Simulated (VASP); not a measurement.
TmPd3:

```
CELL_PARAMETERS angstrom
4.00450 0.00000 0.00000
0.00000 4.00450 0.00000
0.00000 0.00000 4.00450
ATOMIC_POSITIONS crystal
Tm 0.00000 0.00000 0.00000
Pd 0.00000 0.50000 0.50000
Pd 0.50000 0.00000 0.50000
Pd 0.50000 0.50000 0.00000
```

Base run:

* Program: VASP 6.6.1
* Functional: PBE
* Potentials or basis: VASP PAW PBE potentials, release 64 (Tm, Pd)
* Cutoff: 520 eV
* k mesh: 5 × 5 × 5
* Occupations: fermi-dirac, width 0.1 eV
* Spin: collinear spin, typed start
* Starting moments: [1.6, 0.0, 0.0, 0.0] μB

Its results: band gap on the k mesh none (metal or under the smearing width); pressure 12.7 GPa; net moment 1.83 μB per cell; site moments Tm +1.62; Pd +0.06 μB.

**Question.** The run is repeated on the same cell with these changes: k mesh from 5 × 5 × 5 to 5 × 5 × 5, shifted; further incar settings from ALGO = Normal; EDIFF = 1e-07; NBANDS = 38 to ALGO = Normal; EDIFF = 1e-06; NBANDS = 38. What comes out?

**Answer.** Band gap on the k mesh none (metal or under the smearing width); pressure 11.8 GPa; net moment 1.59 μB per cell; site moments Tm +1.57; Pd +0.00 μB.

Caveats: the magnetic or orbital state may not be the lowest; spin-orbit coupling is left out, which moves the levels of the heavy elements; without U or exact exchange the f levels are misplaced, which can close gaps and shift moments and volumes.

Cost: of two timed runs behind this (PBE single point; inputs of 4 atoms), the shorter took 73 s of wall time and the longer 78 s, on one MPI rank of AMD EPYC 9R45 (Zen 5). Launch command: `mpirun -np 1 vasp_std > vasp.out`. The hosts were shared with other jobs.
